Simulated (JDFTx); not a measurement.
# HgSe (F-43m) in JDFTx: settings compared

One crystal, HgSe, is run at these levels: LDA, PBEsol; tasks: band structure, equation of state.

Program: JDFTx 1.7.0 (patched build). These are calculated values, not measurements. Logs are shortened: lines on timing, memory, paths and dates and some standing lists are left out, and cuts for length are marked. The log counts tension as positive stress, the text compression.

**What was measured.**

From “The pseudo-binary mercury chalcogenide alloy HgSe0.7S0.3 at high pressure: a mechanism of the zinc blende/cinnabar reconstructive phase transition”, 2002, arxiv:cond-mat/0209548, for a bulk crystal of HgSe: bulk modulus 51.6 ± 0.2 GPa.

How close the calculation comes is told below.

**1. The crystal as given**

It takes space group F-43m (No. 216, cubic). The conventional cell has a = 6.078 Å, b = 6.078 Å, c = 6.078 Å, α = 90.00°, β = 90.00°, γ = 90.00°. Hg (site symmetry -43m) is surrounded by 4 Se at 2.63 Å. Se (site symmetry -43m) has 4 Hg at 2.63 Å as nearest neighbours.

**2. Band structure, LDA**

bands.in

```
lattice \
    0.0000000000     3.0390000000     3.0390000000 \
    3.0390000000     0.0000000000     3.0390000000 \
    3.0390000000     3.0390000000     0.0000000000
latt-scale 1.889726124626 1.889726124626 1.889726124626
coords-type Lattice
ion Hg     0.0000000000     0.0000000000     0.0000000000 1
ion Se     0.7500000000     0.7500000000     0.7500000000 1

ion-species pseudo/Hg.upf
ion-species pseudo/Se.upf
elec-cutoff 43 344
elec-ex-corr lda-PW
elec-smearing Fermi 0.0018374661
elec-n-bands 25
electronic-minimize nIterations 30 energyDiffThreshold 1e-06
davidson-band-ratio 1.3
forces-output-coords Cartesian
include path.kpoints
symmetries none
fix-electron-density run.$VAR

dump-name bands.$VAR
dump End Ecomponents EigStats BandEigs Kpoints Forces
```

path.kpoints

```
kpoint +0.0000000000 +0.0000000000 +0.0000000000 0.020000000000
kpoint +0.0714285714 +0.0000000000 +0.0714285714 0.020000000000
kpoint +0.1428571429 +0.0000000000 +0.1428571429 0.020000000000
kpoint +0.2142857143 +0.0000000000 +0.2142857143 0.020000000000
kpoint +0.2857142857 +0.0000000000 +0.2857142857 0.020000000000
kpoint +0.3571428571 +0.0000000000 +0.3571428571 0.020000000000
kpoint +0.4285714286 +0.0000000000 +0.4285714286 0.020000000000
kpoint +0.5000000000 +0.0000000000 +0.5000000000 0.020000000000
kpoint +0.5000000000 +0.0833333333 +0.5833333333 0.020000000000
kpoint +0.5000000000 +0.1666666667 +0.6666666667 0.020000000000
kpoint +0.5000000000 +0.2500000000 +0.7500000000 0.020000000000
kpoint +0.4375000000 +0.3125000000 +0.7500000000 0.020000000000
kpoint +0.3750000000 +0.3750000000 +0.7500000000 0.020000000000
kpoint +0.3281250000 +0.3281250000 +0.6562500000 0.020000000000
kpoint +0.2812500000 +0.2812500000 +0.5625000000 0.020000000000
kpoint +0.2343750000 +0.2343750000 +0.4687500000 0.020000000000
kpoint +0.1875000000 +0.1875000000 +0.3750000000 0.020000000000
kpoint +0.1406250000 +0.1406250000 +0.2812500000 0.020000000000
kpoint +0.0937500000 +0.0937500000 +0.1875000000 0.020000000000
kpoint +0.0468750000 +0.0468750000 +0.0937500000 0.020000000000
kpoint +0.0000000000 +0.0000000000 +0.0000000000 0.020000000000
kpoint +0.0833333333 +0.0833333333 +0.0833333333 0.020000000000
kpoint +0.1666666667 +0.1666666667 +0.1666666667 0.020000000000
kpoint +0.2500000000 +0.2500000000 +0.2500000000 0.020000000000
kpoint +0.3333333333 +0.3333333333 +0.3333333333 0.020000000000
kpoint +0.4166666667 +0.4166666667 +0.4166666667 0.020000000000
kpoint +0.5000000000 +0.5000000000 +0.5000000000 0.020000000000
kpoint +0.5250000000 +0.4500000000 +0.5250000000 0.020000000000
kpoint +0.5500000000 +0.4000000000 +0.5500000000 0.020000000000
kpoint +0.5750000000 +0.3500000000 +0.5750000000 0.020000000000
kpoint +0.6000000000 +0.3000000000 +0.6000000000 0.020000000000
kpoint +0.6250000000 +0.2500000000 +0.6250000000 0.020000000000
kpoint +0.5625000000 +0.2500000000 +0.6875000000 0.020000000000
kpoint +0.5000000000 +0.2500000000 +0.7500000000 0.020000000000
kpoint +0.5000000000 +0.2916666667 +0.7083333333 0.020000000000
kpoint +0.5000000000 +0.3333333333 +0.6666666667 0.020000000000
kpoint +0.5000000000 +0.3750000000 +0.6250000000 0.020000000000
kpoint +0.5000000000 +0.4166666667 +0.5833333333 0.020000000000
kpoint +0.5000000000 +0.4583333333 +0.5416666667 0.020000000000
kpoint +0.5000000000 +0.5000000000 +0.5000000000 0.020000000000
kpoint +0.4791666667 +0.4791666667 +0.5416666667 0.020000000000
kpoint +0.4583333333 +0.4583333333 +0.5833333333 0.020000000000
kpoint +0.4375000000 +0.4375000000 +0.6250000000 0.020000000000
kpoint +0.4166666667 +0.4166666667 +0.6666666667 0.020000000000
kpoint +0.3958333333 +0.3958333333 +0.7083333333 0.020000000000
kpoint +0.3750000000 +0.3750000000 +0.7500000000 0.020000000000
kpoint +0.6250000000 +0.2500000000 +0.6250000000 0.020000000000
kpoint +0.5833333333 +0.1666666667 +0.5833333333 0.020000000000
kpoint +0.5416666667 +0.0833333333 +0.5416666667 0.020000000000
kpoint +0.5000000000 +0.0000000000 +0.5000000000 0.020000000000
```

Potentials or basis: PseudoDojo-SR-LDA-0.4.1-standard with smoothed tails.

Run with:

```
jdftx -c 1 -i bands.in -o bands.out
```

What it wrote:

```text
*************** JDFTx 1.7.0 (patched build) ***************

Input parsed successfully to the following command list (including defaults):
[... the input with its defaults ...]

---------- Initializing the Grid ----------
R =
[            0      5.74288      5.74288  ]
[      5.74288            0      5.74288  ]
[      5.74288      5.74288            0  ]
unit cell volume = 378.808
G =
[  -0.547042   0.547042   0.547042  ]
[   0.547042  -0.547042   0.547042  ]
[   0.547042   0.547042  -0.547042  ]
Minimum fftbox size, Smin = [  68  68  68  ]
Chosen fftbox size, S = [  70  70  70  ]

---------- Initializing tighter grid for wavefunction operations ----------
R =
[            0      5.74288      5.74288  ]
[      5.74288            0      5.74288  ]
[      5.74288      5.74288            0  ]
unit cell volume = 378.808
G =
[  -0.547042   0.547042   0.547042  ]
[   0.547042  -0.547042   0.547042  ]
[   0.547042   0.547042  -0.547042  ]
Minimum fftbox size, Smin = [  48  48  48  ]
Chosen fftbox size, S = [  48  48  48  ]

---------- Exchange Correlation functional ----------
Initalized Slater LDA exchange.
Initalized Perdew-Wang LDA correlation.

---------- Setting up pseudopotentials ----------
Width of ionic core gaussian charges (only for fluid interactions / plotting) set to 0

Reading pseudopotential file 'pseudo/Hg.upf':
  'Hg' pseudopotential, 'SLA  PW   NOGX NOGC' functional
  Generated using ONCVPSP code by D. R. Hamann
  20 valence electrons, 4 orbitals, 7 projectors, 1001 radial grid points, with lMax = 3
    5S    l: 0   occupation:  2.0   eigenvalue: -4.356959
    5P    l: 1   occupation:  6.0   eigenvalue: -2.453404
    5D    l: 2   occupation: 10.0   eigenvalue: -0.370031
    6S    l: 0   occupation:  2.0   eigenvalue: -0.261959
  Core radius for overlap checks: 1.57 bohrs.

Reading pseudopotential file 'pseudo/Se.upf':
  'Se' pseudopotential, 'SLA  PW   NOGX NOGC' functional
  Generated using ONCVPSP code by D. R. Hamann
  16 valence electrons, 3 orbitals, 6 projectors, 1001 radial grid points, with lMax = 2
    3D    l: 2   occupation: 10.0   eigenvalue: -1.961952
    4S    l: 0   occupation:  2.0   eigenvalue: -0.642496
    4P    l: 1   occupation:  4.0   eigenvalue: -0.244581
  Core radius for overlap checks: 1.82 bohrs.

Initialized 2 species with 2 total atoms.

Folded 50 k-points by 1x1x1 to 50 k-points.

---------- Setting up k-points, bands, fillings ----------
No reducable k-points.
Computing the number of bands and number of electrons
Calculating initial fillings.
nElectrons:  36.000000   nBands: 25   nStates: 50

----- Setting up reduced wavefunction bases (one per k-point) -----
average nbasis = 5095.680 , ideal nbasis = 5101.705

---------- Setting up ewald sum ----------
Optimum gaussian width for ewald sums = 2.608316 bohr.
Real space sum over 1331 unit cells with max indices [  5  5  5  ]
Reciprocal space sum over 2197 terms with max indices [  6  6  6  ]

---------- Allocating electronic variables ----------
Reading n from file 'run.n' ... done
Initializing wave functions:  linear combination of atomic orbitals
Note: number of bands (25) exceeds available atomic orbitals (19)

----------- Band structure minimization -------------
Minimization will be done independently for each quantum number.

---- Minimization of quantum number:     0  [ +0.0000000 +0.0000000 +0.0000000 ]  0.040000000 ----
BandDavidson: Iter:   0  Eband: -0.425655070816144
BandDavidson: Iter:   1  Eband: -0.466960754309818  dEband: -4.130568e-02
BandDavidson: Iter:   2  Eband: -0.475627435923776  dEband: -8.666682e-03
BandDavidson: Iter:   3  Eband: -0.476554858541084  dEband: -9.274226e-04
[... 679 lines of inner loops ...]
BandDavidson: Iter:  10  Eband: -0.470741944469911  dEband: -1.897322e-06
BandDavidson: Iter:  11  Eband: -0.470742841541111  dEband: -8.970712e-07
BandDavidson: Converged (dEband<1.000000e-06)
	FillingsUpdate:  mu: +0.325471826  nElectrons: 36.000000
WARNING: these k-points are no uniform mesh, so that mu and the fillings of partly filled bands are only those of these points: take mu from the calculation that made the density or potential.

Dumping 'bands.eigStats' ...
	eMin: -3.896820 at state 19 ( [ +0.046875 +0.046875 +0.093750 ] spin 0 )
	HOMO: +0.323630 at state 0 ( [ +0.000000 +0.000000 +0.000000 ] spin 0 )
	mu  : +0.325472
	LUMO: +0.334404 at state 19 ( [ +0.046875 +0.046875 +0.093750 ] spin 0 )
	eMax: +0.825230 at state 5 ( [ +0.357143 +0.000000 +0.357143 ] spin 0 )
	HOMO-LUMO gap: +0.010775
	Optical gap  : +0.011962 at state 19 ( [ +0.046875 +0.046875 +0.093750 ] spin 0 )
Done!
[note: mu, HOMO and LUMO in a band run belong to the points of the path alone and aren't those of the crystal]
```

It took 72 s on 1 thread of Intel Xeon Platinum 8259CL at 2.50GHz (Skylake/Cascade Lake), shared host; peak memory 0.19 GiB.

Results:

* Band gap along the path: none (metal or under the smearing width)

Levels at the corners of the path, in eV from the Fermi level:
| point | band 16 | band 17 | band 18 | band 19 | band 20 | band 21 |
| --- | --- | --- | --- | --- | --- | --- |
| Γ | -1.22 | -0.05 | -0.05 | -0.05 | 5.34 | 5.34 |
| X | -5.21 | -2.39 | -2.39 | 2.62 | 2.75 | 8.15 |
| W | -5.43 | -2.85 | -2.51 | 3.48 | 4.93 | 5.87 |
| K | -5.39 | -3.00 | -1.96 | 2.75 | 4.28 | 7.68 |
| Γ | -1.22 | -0.05 | -0.05 | -0.05 | 5.34 | 5.34 |
| L | -5.66 | -1.04 | -1.04 | 0.89 | 6.11 | 6.11 |
| U | -5.39 | -3.00 | -1.96 | 2.75 | 4.28 | 7.68 |
| W | -5.43 | -2.85 | -2.51 | 3.48 | 4.93 | 5.87 |
| L | -5.66 | -1.04 | -1.04 | 0.89 | 6.11 | 6.11 |
| K | -5.39 | -3.00 | -1.96 | 2.75 | 4.28 | 7.68 |
| U | -5.39 | -3.00 | -1.96 | 2.75 | 4.28 | 7.68 |
| X | -5.21 | -2.39 | -2.39 | 2.62 | 2.75 | 8.15 |

Caveat: spin-orbit coupling is left out, which moves the levels of the heavy elements.

**3. Band structure, PBEsol**

bands.in, as its differences from that of step 2:

```diff
@@ -1,6 +1,5 @@
 lattice \
-    0.0000000000     3.0390000000     3.0390000000 \
-    3.0390000000     0.0000000000     3.0390000000 \
-    3.0390000000     3.0390000000     0.0000000000
-latt-scale 1.889726124626 1.889726124626 1.889726124626
+    0.0000000000     5.7428776927     5.7428776927 \
+    5.7428776927     0.0000000000     5.7428776927 \
+    5.7428776927     5.7428776927     0.0000000000
 coords-type Lattice
@@ -12,3 +11,3 @@
 elec-cutoff 43 344
-elec-ex-corr lda-PW
+elec-ex-corr gga-PBEsol
 elec-smearing Fermi 0.0018374661
```

path.kpoints is that of step 2.

Potentials or basis: PseudoDojo-SR-PBEsol-0.4.1-standard with smoothed tails.

Run with:

```
jdftx -c 1 -i bands.in -o bands.out
```

What it wrote:

```text
*************** JDFTx 1.7.0 (patched build) ***************

Input parsed successfully to the following command list (including defaults):
[... the input with its defaults ...]

---------- Initializing the Grid ----------
R =
[            0      5.74288      5.74288  ]
[      5.74288            0      5.74288  ]
[      5.74288      5.74288            0  ]
unit cell volume = 378.808
G =
[  -0.547042   0.547042   0.547042  ]
[   0.547042  -0.547042   0.547042  ]
[   0.547042   0.547042  -0.547042  ]
Minimum fftbox size, Smin = [  68  68  68  ]
Chosen fftbox size, S = [  70  70  70  ]

---------- Initializing tighter grid for wavefunction operations ----------
R =
[            0      5.74288      5.74288  ]
[      5.74288            0      5.74288  ]
[      5.74288      5.74288            0  ]
unit cell volume = 378.808
G =
[  -0.547042   0.547042   0.547042  ]
[   0.547042  -0.547042   0.547042  ]
[   0.547042   0.547042  -0.547042  ]
[... 42 lines left out ...]
---------- Setting up ewald sum ----------
Optimum gaussian width for ewald sums = 2.608316 bohr.
Real space sum over 1331 unit cells with max indices [  5  5  5  ]
Reciprocal space sum over 2197 terms with max indices [  6  6  6  ]

---------- Allocating electronic variables ----------
Reading n from file 'run.n' ... done
Initializing wave functions:  linear combination of atomic orbitals
Note: number of bands (25) exceeds available atomic orbitals (19)

----------- Band structure minimization -------------
Minimization will be done independently for each quantum number.

---- Minimization of quantum number:     0  [ +0.0000000 +0.0000000 +0.0000000 ]  0.040000000 ----
BandDavidson: Iter:   0  Eband: -0.416093183979010
BandDavidson: Iter:   1  Eband: -0.457894679033789  dEband: -4.180150e-02
BandDavidson: Iter:   2  Eband: -0.466869897917431  dEband: -8.975219e-03
BandDavidson: Iter:   3  Eband: -0.467863441409911  dEband: -9.935435e-04
[... 667 lines of inner loops ...]
BandDavidson: Iter:  10  Eband: -0.461843253802367  dEband: -1.484092e-06
BandDavidson: Iter:  11  Eband: -0.461843957938957  dEband: -7.041366e-07
BandDavidson: Converged (dEband<1.000000e-06)
	FillingsUpdate:  mu: +0.332533985  nElectrons: 36.000000
WARNING: these k-points are no uniform mesh, so that mu and the fillings of partly filled bands are only those of these points: take mu from the calculation that made the density or potential.

Dumping 'bands.eigStats' ...
	eMin: -3.885724 at state 19 ( [ +0.046875 +0.046875 +0.093750 ] spin 0 )
	HOMO: +0.330681 at state 0 ( [ +0.000000 +0.000000 +0.000000 ] spin 0 )
	mu  : +0.332534
	LUMO: +0.342712 at state 19 ( [ +0.046875 +0.046875 +0.093750 ] spin 0 )
	eMax: +0.835569 at state 5 ( [ +0.357143 +0.000000 +0.357143 ] spin 0 )
	HOMO-LUMO gap: +0.012030
	Optical gap  : +0.013217 at state 19 ( [ +0.046875 +0.046875 +0.093750 ] spin 0 )
Done!
[note: mu, HOMO and LUMO in a band run belong to the points of the path alone and aren't those of the crystal]
```

Wall time 64 s (1 thread of Intel Xeon Platinum 8259CL at 2.50GHz (Skylake/Cascade Lake), shared host); peak memory 0.19 GiB.

What came out:

* Band gap along the path: none (metal or under the smearing width)

Levels at the corners of the path, in eV from the Fermi level:
| point | band 15 | band 16 | band 17 | band 18 | band 19 | band 20 | band 21 | band 22 |
| --- | --- | --- | --- | --- | --- | --- | --- | --- |
| Γ | -6.47 | -1.09 | -0.05 | -0.05 | -0.05 | 5.37 | 5.37 | 5.37 |
| X | -6.11 | -5.18 | -2.39 | -2.39 | 2.67 | 2.82 | 8.25 | 9.73 |
| W | -5.85 | -5.40 | -2.84 | -2.51 | 3.54 | 4.98 | 5.94 | 7.27 |
| K | -5.95 | -5.36 | -2.99 | -1.96 | 2.81 | 4.34 | 7.76 | 8.11 |
| Γ | -6.47 | -1.09 | -0.05 | -0.05 | -0.05 | 5.37 | 5.37 | 5.37 |
| L | -6.15 | -5.63 | -1.04 | -1.04 | 0.98 | 6.14 | 6.14 | 6.82 |
| U | -5.95 | -5.36 | -2.99 | -1.96 | 2.81 | 4.34 | 7.76 | 8.11 |
| W | -5.85 | -5.40 | -2.84 | -2.51 | 3.54 | 4.98 | 5.94 | 7.27 |
| L | -6.15 | -5.63 | -1.04 | -1.04 | 0.98 | 6.14 | 6.14 | 6.82 |
| K | -5.95 | -5.36 | -2.99 | -1.96 | 2.81 | 4.34 | 7.76 | 8.11 |
| U | -5.95 | -5.36 | -2.99 | -1.96 | 2.81 | 4.34 | 7.76 | 8.11 |
| X | -6.11 | -5.18 | -2.39 | -2.39 | 2.67 | 2.82 | 8.25 | 9.73 |

Caveat: spin-orbit coupling is left out, which moves the levels of the heavy elements.

(Part 1 of 2 ends here.)
